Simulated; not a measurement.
## TiRu: do energies and stresses tell the same story?

Level of theory: DFT r2SCAN, scalar-relativistic, plane waves, PAW.

Plane waves to 500 eV, a k mesh through Γ of 14×14×14 on the computed 2-atom cell and Gaussian smearing (0.10 eV); no spin polarisation.

Relaxed cell: Pm-3m, a = 3.066 Å, b = 3.066 Å, c = 3.066 Å, α = 90.00°, β = 90.00°, γ = 90.00°, 2 atoms in the primitive cell. Whether it is the stable form of this composition wasn't checked.

Energies at zero smearing and pressures from the stress tensor, at volumes with shape and atoms relaxed:
```csv
V (Å³/atom),E − E(first) (meV/atom),P (GPa)
13.548,0.00,16.20
13.980,-31.53,7.45
14.413,-41.25,0.00
14.845,-32.42,-6.34
15.277,-7.80,-11.76
```

**Question.** Check P = −dE/dV between neighbouring volumes, and get the bulk modulus from the pressures alone.

**Answer.** With 1 eV/Å³ = 160.2 GPa:
```
middle V (Å³/atom)  −ΔE/ΔV (GPa) mean P (GPa)
            13.764        11.684        11.823
            14.196         3.602         3.722
            14.629        -3.273        -3.173
            15.061        -9.124        -9.053
```

The two differ by 0.14 GPa at most. The mean of two end pressures misses the average over a step by about ΔV² P″/12, up to 0.12 GPa here; with that taken off 0.02 GPa remains. Around V = 14.413 Å³/atom, the two neighbours give B = −V ΔP/ΔV = 14.413 × 13.79 / 0.865 = 229.8 GPa, against B0 = 228.7 GPa from the Birch–Murnaghan fit of the energies.

Wall time of the runs with 2 atoms in the input, where recorded: r2SCAN single point (5 runs), 9.2 to 29 s each; r2SCAN cell relaxation, 31 s. They ran on one thread of Arm Neoverse V1. Launch command: `dft run input.yaml --threads 1 --pin off --max-ram 2560MiB --backend cpu --events-out ev --progress --plain --runs-dir out`. This isn't a like-for-like benchmark. The hosts were shared with other jobs. The program was a development build.
